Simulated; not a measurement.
**VN (Fm-3m): zero-pressure volume and bulk modulus with r²SCAN + D3(BJ)-ATM**

Aim: take the cell of VN (Fm-3m) to zero pressure with r²SCAN + D3(BJ)-ATM, then fit an equation of state.

Computed with an electronic-structure code (DFT r²SCAN + D3(BJ)-ATM, scalar-relativistic, plane waves, PAW, unless a step's input says otherwise).

1 further run of the same task is left out (it didn't finish). Runs told in other sessions of the task aren't counted.

### 1 Starting point

Symmetry: Fm-3m, No. 225, cubic system. Conventional cell: a = 4.128 Å, b = 4.128 Å, c = 4.128 Å, α = 90.00°, β = 90.00°, γ = 90.00°. V (site symmetry m-3m) is surrounded by 6 N at 2.06 Å. Around N (site symmetry m-3m) lie 6 V at 2.06 Å.

As a file:

```xyz
2
Lattice="0.0000 2.0640 2.0640 2.0640 0.0000 2.0640 2.0640 2.0640 0.0000" Properties=species:S:1:pos:R:3 pbc="T T T"
V     0.0000    0.0000    0.0000
N     2.0640    2.0640    2.0640
```

An earlier run on this cell at PBE gave -2.71 GPa at 8.793 Å³/atom (10×10×10 mesh), a metal on this mesh, no moment left.

### 2 At the given cell

input.yaml reads:

```yaml
crystal:
  lattice:
    - [0.0, 2.0640009277, 2.0640009277]
    - [2.0640009277, 0.0, 2.0640009277]
    - [2.0640009277, 2.0640009277, 0.0]
  atoms:
    - { symbol: V, position: [0.0, 0.0, 0.0], spin: 0.05 }
    - { symbol: "N", position: [0.5, 0.5, 0.5] }
basis:
  ecutwfc: 500
  ecutrho_ratio: 4
kpoints:
  mp_grid: { grid: [10, 10, 10] }
hamiltonian:
  xc: r2scan
  dispersion: d3bjatm
scf:
  occupations: { method: gaussian, width: 0.05 }
output:
  forces: true
  stress: true
  eigenvalues: true
  populations: true
magnetization:
  spin_polarized: true
checkpoint:
  read: start.run
  write: ck
  compress: false
  write_wavefunctions: false
  write_every: 100000
```

start.run holds the state of a PBE run on this cell.

On the command line:

```
dft run input.yaml --threads 4 --pin off --max-ram 8192MiB --backend cpu --events-out ev --progress --plain --runs-dir out
```

The log of the run, cut to the lines that bear on the results:

```text
checkpoint.read: the saved state has a plane-wave cutoff of 420 eV and this run 500 eV. It starts from the saved density, and keeps saved orbitals only where an evaluate: run saved them
Warning: checkpoint.read: basis.xc_grid differs: saved 2, current 4 (points along each axis for each point of the dense box; where the key is left out runs that use forces, runs that use the stress, dielectric runs by a finite field, finite-displacement phonons, runs of [...]
Warning: checkpoint.read: spin seed differs: saved 3a86ac3deae6…, current 3af5e6871fa9…; the loaded state replaces the seed-built initial guess (but the starting_ns of a DFT+U solve that opens without the state's occupation matrices), so the run may converge into the producing seed's [...]
Warning: checkpoint.read: hamiltonian.xc differs: saved pbe, current r2scan; the SCF iterates under this deck's functional from the saved state
Warning: RAYON_NUM_THREADS=4 ignored (pool sized by the plan → 4); use --threads N
[...]
Pseudopotentials: kind: paw
Pseudopotential: V, paw, valence charge 13, recommended cutoff 500 eV (meta_gga), V.paw
Pseudopotential: N, paw, valence charge 5, recommended cutoff 500 eV (meta_gga), N.paw
Functional definition: r2SCAN
[...]
Crystal: 2 atoms, lattice volume = 17.586 Å³
Basis set: ecut = 500 eV, 459 PW (Γ), exchange–correlation on 96×96×96 points (64 copies of the dense FFT grid, shifted against one another)
Bands: 14, of which v1, the nominal top of the filled ones, is band 9 counted from 1 (8 counted from 0)
Symmetry: 48 space group operations
Space group: Fm-3m (ITA 225), of the structure as read, at distance tolerance 2.6e-5 Å
Magnetic group: BNS 225.116 (UNI 1618), of the structure as read, at distance tolerance 2.6e-5 Å
k-points: 47 of 1000
[...]
SCF iter   4: F=—  HF=-3304.513891 eV  |F-HF|=—  |Δ(HF+E_count)|=   1.16e-2  Δρ=1.47e-4 (↑1.47e-4 ↓1.25e-4)  dr2=9.69e-6  dr2_τ=2.99e-7  dr2_m=3.75e-7  M=1.052 μB ∫|m|=1.093 μB  ethr=5.56e-6  ⟨swp⟩=1.0  Hψ=3715  notcnv=0
an SCF towards Hund's moment on open shells that bore less, with the run's symmetry operations kept, reached no lower state that the run goes on to. This is no proof of a minimum
at 8 of the mixer's solves, the last at iteration 16, it left a direction of its history that read negative out of its fit and stepped the other way along it
this state was not tested for a lower state beside it, because the mixer in use, unlike msr1, does not test its closes by its own steps (another_mixer; see scf.mixing.algorithm and scf.lower_state_search)
SCF converged after 27 iterations
Magnetization: 0.1560 μB (9.0780 up, 8.9220 down)
Absolute magnetization: 0.1633 μB (∫|ρ↑−ρ↓|, with the PAW one-centre terms)
Spin contamination: 0.0005 ħ² per cell (⟨S²⟩ above its minimum at these occupations)
Per-site moments (μB) at R_I (Å): [(0.131506096449994, 0.8514003826762501), (-0.0030907091265693224, 0.8514003826762501)]
Free energy (F): -3304.515732 eV
[...]
E sigma→0 (E₀):  -3304.514977 eV
Entropy (-TS):   -0.001510 eV (-0.755 meV/atom)
Fermi energy:    18.436149 eV
[...]
--- Forces (eV/Å), atoms counted from 1 ---
  atom   1  V     -0.00000000     0.00000000    -0.00000000
  atom   2  N      0.00000000    -0.00000000    -0.00000000
[...]
--- Stress (GPa, compression-positive) ---
       -8.826420      -0.000000       0.000000
       -0.000000      -8.826420       0.000000
       -0.000000       0.000000      -8.826420
  P = ⅓ Tr σ = -8.8264 GPa (-88.264 kbar)
--- Band table (eV; the first three rows and the last of 94) ---
  k-point 0 ↑: bands = ["-49.8035", "-22.2970", "-22.2970", "-22.2970", "-0.6092", "15.9812", "15.9812", "15.9812", "16.7520", "16.7520", "16.7520", "18.0060", "18.0060", "24.8762"]
[...]
--- Löwdin populations: 2 sites ---
  site symbol       q [e]    m [muB]
     0      V     12.0658     0.1627
     1      N      5.8589    -0.0064
  spilling = 0.004187 (of n_electrons = 18.000000)
```

Wall time 8.6 s (4 threads of Arm Neoverse V1, shared host); peak memory 0.4 GiB.

Read off: volume 8.793 Å³/atom, pressure -8.83 GPa, metallic, spin moments in the atoms' spheres V 0.13 μB.

### 3 Stepping to 8.275 Å³/atom

input.yaml reads:

```yaml
crystal:
  lattice:
    - [0.0, 2.0226959794, 2.0226959794]
    - [2.0226959794, 0.0, 2.0226959794]
    - [2.0226959794, 2.0226959794, 0.0]
  atoms:
    - { symbol: V, position: [0.0, 0.0, 0.0], spin: 0.14 }
    - { symbol: "N", position: [0.5, 0.5, 0.5] }
basis:
  ecutwfc: 500
  ecutrho_ratio: 4
kpoints:
  mp_grid: { grid: [10, 10, 10] }
hamiltonian:
  xc: r2scan
  dispersion: d3bjatm
scf:
  occupations: { method: gaussian, width: 0.05 }
output:
  forces: true
  stress: true
  eigenvalues: true
  populations: true
magnetization:
  spin_polarized: true
```

On the command line:

```
dft run input.yaml --threads 4 --pin off --max-ram 8192MiB --backend cpu --events-out ev --progress --plain --runs-dir out
```

The log of the run, cut to the lines that bear on the results:

```text
Warning: RAYON_NUM_THREADS=4 ignored (pool sized by the plan → 4); use --threads N
[...]
[... 4 set-up lines as earlier in the session ...]
[...]
Crystal: 2 atoms, lattice volume = 16.551 Å³
Basis set: ecut = 500 eV, 411 PW (Γ), exchange–correlation on 96×96×96 points (64 copies of the dense FFT grid, shifted against one another)
Bands: 14, of which v1, the nominal top of the filled ones, is band 9 counted from 1 (8 counted from 0)
[... 1 set-up line as earlier in the session ...]
Space group: Fm-3m (ITA 225), of the structure as read, at distance tolerance 2.5e-5 Å
Magnetic group: BNS 225.116 (UNI 1618), of the structure as read, at distance tolerance 2.5e-5 Å
k-points: 47 of 1000
[...]
Starting moments: Σ|m| = 0.14 μB on 1 of 2 sites
[...]
Per-site moments (μB) at R_I (Å): [(0.11356014169950968, 0.8343620915025001), (-0.0005436848341110037, 0.8343620915025001)]
Free energy (F): -3304.508185 eV
[...]
E sigma→0 (E₀):  -3304.507332 eV
Entropy (-TS):   -0.001705 eV (-0.852 meV/atom)
Fermi energy:    19.804260 eV
[...]
--- Forces (eV/Å), atoms counted from 1 ---
  atom   1  V     -0.00000000     0.00000000    -0.00000000
  atom   2  N      0.00000000     0.00000000    -0.00000000
[...]
--- Stress (GPa, compression-positive) ---
       12.277704      -0.000000      -0.000000
       -0.000000      12.277704      -0.000000
       -0.000000      -0.000000      12.277704
  P = ⅓ Tr σ = 12.2777 GPa (122.777 kbar)
--- Band table (eV; the first three rows and the last of 94) ---
  k-point 0 ↑: bands = ["-48.4443", "-20.9024", "-20.9024", "-20.9024", "0.2407", "17.1857", "17.1857", "17.1857", "17.9654", "17.9654", "17.9654", "19.3170", "19.3170", "26.9566"]
[...]
--- Löwdin populations: 2 sites ---
  site symbol       q [e]    m [muB]
     0      V     12.0956     0.1421
     1      N      5.8297    -0.0031
  spilling = 0.004153 (of n_electrons = 18.000000)
```

It took 3.7 s on 4 threads of Arm Neoverse V1, shared host; peak memory 0.37 GiB.

Result: volume 8.275 Å³/atom, pressure 12.28 GPa, no gap, spin moments in the atoms' spheres V 0.11 μB.

### 4 Stepping to 8.555 Å³/atom

input.yaml reads:

```yaml
crystal:
  lattice:
    - [0.0, 2.0452347339, 2.0452347339]
    - [2.0452347339, 0.0, 2.0452347339]
    - [2.0452347339, 2.0452347339, 0.0]
  atoms:
    - { symbol: V, position: [0.0, 0.0, 0.0], spin: 0.12 }
    - { symbol: "N", position: [0.5, 0.5, 0.5] }
basis:
  ecutwfc: 500
  ecutrho_ratio: 4
kpoints:
  mp_grid: { grid: [10, 10, 10] }
hamiltonian:
  xc: r2scan
  dispersion: d3bjatm
scf:
  occupations: { method: gaussian, width: 0.05 }
output:
  forces: true
  stress: true
  eigenvalues: true
  populations: true
magnetization:
  spin_polarized: true
```

On the command line:

```
dft run input.yaml --threads 4 --pin off --max-ram 8192MiB --backend cpu --events-out ev --progress --plain --runs-dir out
```

The log of the run, cut to the lines that bear on the results:

```text
Warning: RAYON_NUM_THREADS=4 ignored (pool sized by the plan → 4); use --threads N
[...]
[... 4 set-up lines as earlier in the session ...]
[...]
Crystal: 2 atoms, lattice volume = 17.110 Å³
Basis set: ecut = 500 eV, 411 PW (Γ), exchange–correlation on 96×96×96 points (64 copies of the dense FFT grid, shifted against one another)
Bands: 14, of which v1, the nominal top of the filled ones, is band 9 counted from 1 (8 counted from 0)
[... 2 set-up lines as earlier in the session ...]
Magnetic group: BNS 225.116 (UNI 1618), of the structure as read, at distance tolerance 2.6e-5 Å
k-points: 47 of 1000
[...]
Starting moments: Σ|m| = 0.12 μB on 1 of 2 sites
[...]
Per-site moments (μB) at R_I (Å): [(0.12486546751325661, 0.8436593277337501), (-0.0018569635892287208, 0.8436593277337501)]
Free energy (F): -3304.529089 eV
[...]
E sigma→0 (E₀):  -3304.528307 eV
Entropy (-TS):   -0.001564 eV (-0.782 meV/atom)
Fermi energy:    19.046177 eV
[...]
--- Forces (eV/Å), atoms counted from 1 ---
  atom   1  V     -0.00000000     0.00000000     0.00000000
  atom   2  N      0.00000000     0.00000000    -0.00000000
[...]
--- Stress (GPa, compression-positive) ---
        0.039388      -0.000000       0.000000
        0.000000       0.039388       0.000000
        0.000000      -0.000000       0.039388
  P = ⅓ Tr σ = 0.0394 GPa (0.394 kbar)
--- Band table (eV; the first three rows and the last of 94) ---
  k-point 0 ↑: bands = ["-49.1975", "-21.6763", "-21.6763", "-21.6763", "-0.2330", "16.5173", "16.5173", "16.5173", "17.2927", "17.2927", "17.2927", "18.5904", "18.5904", "25.8016"]
[...]
--- Löwdin populations: 2 sites ---
  site symbol       q [e]    m [muB]
     0      V     12.0789     0.1553
     1      N      5.8460    -0.0048
  spilling = 0.004169 (of n_electrons = 18.000000)
```

Run time: 5.3 s. Hardware: 4 threads of Arm Neoverse V1, shared host; peak memory 0.4 GiB.

Result: volume 8.555 Å³/atom, pressure 0.04 GPa, metallic, spin moments in the atoms' spheres V 0.12 μB.

(Continued in part 2 of 2.)
